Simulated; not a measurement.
Crystal: CuS.

```
CELL_PARAMETERS angstrom
0.00000 2.58003 2.58003
2.58003 0.00000 2.58003
2.58003 2.58003 0.00000
ATOMIC_POSITIONS crystal
Cu 0.75000 0.75000 0.75000
S 0.00000 0.00000 0.00000
```

Measurements of this composition are mostly on another form, of space group No. 194.

| Item | Value |
| --- | --- |
| Program | unnamed code |
| Task | relaxation of cell and atoms |
| Functional | r2SCAN |
| Potentials or basis | built-in PAW |
| Cutoff | 500 eV (not typed: the program's choice for these potentials) |
| k mesh | 9 × 9 × 9 |
| Occupations | fermi-dirac, width 0.05 eV |
| Spin | no spin polarisation |
| Hubbard terms | Cu d U = 8 eV |

At the start: volume 17.17 Å³/atom.

How do energy, volume and symmetry change on relaxing?

It ends after 5 steps and the volume is 17.65 Å³/atom (+2.8 %); space group F-43m (No. 216, to 0.05 Å).

The path:
| step | energy change (eV) | largest force (eV/Å) | volume (Å³) |
| --- | --- | --- | --- |
| 1 | 0.0000 | 0.0000 | 34.35 |
| 2 | -0.0051 | 0.0000 | 34.81 |
| 3 | -0.0068 | 0.0000 | 35.28 |
| 4 | -0.0067 | 0.0000 | 35.31 |
| 5 | -0.0072 | 0.0000 | 35.31 |

Final structure:
```xyz
2
Lattice="0.0000 2.6038 2.6038 2.6038 0.0000 2.6038 2.6038 2.6038 0.0000" Properties=species:S:1:pos:R:3 pbc="T T T"
Cu    3.9057    3.9057    3.9057
S     0.0000    0.0000    0.0000
```

Caveat: the plane-wave basis is chosen anew once the cell has moved, so the energies of steps on either side of that aren't comparable; the run has no spin polarisation; U without spin polarisation on a metal has little footing; the PAW data sets come from PBE, with cores solved anew for the run's functional, which leaves a small shift of forces and pressure.

The r2SCAN+U cell relaxation behind this (2 atoms in its input) took 10 s on 2 threads of Intel Xeon 6975P-C (Granite Rapids), with a peak memory of 0.45 GiB. Launch command: `dft run input.yaml --threads 2 --pin off --max-ram 5632MiB --backend cpu --events-out ev --progress --plain --runs-dir out`. The host was shared, so the time is rough. The program was a development build.
